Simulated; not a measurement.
# Ge2Pt: the cost of one run

Computed with an electronic-structure code (DFT PBE, scalar-relativistic, plane waves, PAW, unless a step's input says otherwise).

1 further run of the same task is left out (set aside as unsound or not needed).

## 1. The system as given

Symmetry: Pnnm, No. 58, orthorhombic system. Conventional cell: a = 5.825 Å, b = 6.273 Å, c = 2.998 Å, α = 90.00°, β = 90.00°, γ = 90.00°. Ge (site symmetry m) is surrounded by 3 Pt at 2.54 to 2.57 Å and 1 Ge at 2.54 Å. Pt (site symmetry 2/m) is surrounded by 6 Ge at 2.54 to 2.57 Å.

Structure file:

```cif
data_structure
_symmetry_space_group_name_H-M 'P 1'
_symmetry_Int_Tables_number 1
_cell_length_a 5.8248
_cell_length_b 6.2730
_cell_length_c 2.9981
_cell_angle_alpha 90.000
_cell_angle_beta 90.000
_cell_angle_gamma 90.000
_cell_volume 109.55
loop_
_atom_site_label
_atom_site_type_symbol
_atom_site_fract_x
_atom_site_fract_y
_atom_site_fract_z
_atom_site_occupancy
Ge1 Ge 0.16929 0.62766 0.00000 1
Ge2 Ge 0.83071 0.37234 0.00000 1
Ge3 Ge 0.33071 0.12766 0.50000 1
Ge4 Ge 0.66929 0.87234 0.50000 1
Pt1 Pt 0.00000 0.00000 0.00000 1
Pt2 Pt 0.50000 0.50000 0.50000 1
```

This cell was relaxed beforehand with the same method: volume 18.26 Å³/atom, gap on the mesh none (metal).

## 2. Relaxing to 0.001 eV/Å, with the smearing for a metal

The response runs start from a cell at rest, found with their own mesh and filling of the bands.

Contents of input.yaml:

```yaml
crystal:
  lattice:
    - [5.8248248347, 0.0, 0.0]
    - [0.0, 6.2729746167, 0.0]
    - [0.0, 0.0, 2.9980981702]
  atoms:
    - { symbol: Ge, position: [0.1692850782, 0.6276623234, 0.0] }
    - { symbol: Ge, position: [0.8307149218, 0.3723376766, 0.0] }
    - { symbol: Ge, position: [0.3307149218, 0.1276623234, 0.5] }
    - { symbol: Ge, position: [0.6692850782, 0.8723376766, 0.5] }
    - { symbol: Pt, position: [0.0, 0.0, 0.0] }
    - { symbol: Pt, position: [0.5, 0.5, 0.5] }
basis:
  ecutwfc: 420
kpoints:
  mp_grid: { grid: [6, 6, 12] }
hamiltonian:
  xc: pbe
scf:
  occupations: { method: fermi_dirac, width: 0.15 }
output:
  forces: true
  stress: true
  eigenvalues: true
relax:
  adjacent_minimum: "off"
  f_tol: 0.001
  max_steps: 60
  cell: { stress_tol: 0.01 }
```

On the command line:

```console
$ dft run input.yaml --threads 2 --pin off --max-ram 7168MiB --backend cpu --events-out ev --progress --plain --runs-dir out
```

Q: Estimate wall time and peak memory on 2 threads of Arm Neoverse V1, shared host.

About 2.9 min, with a peak of 0.76 GiB.
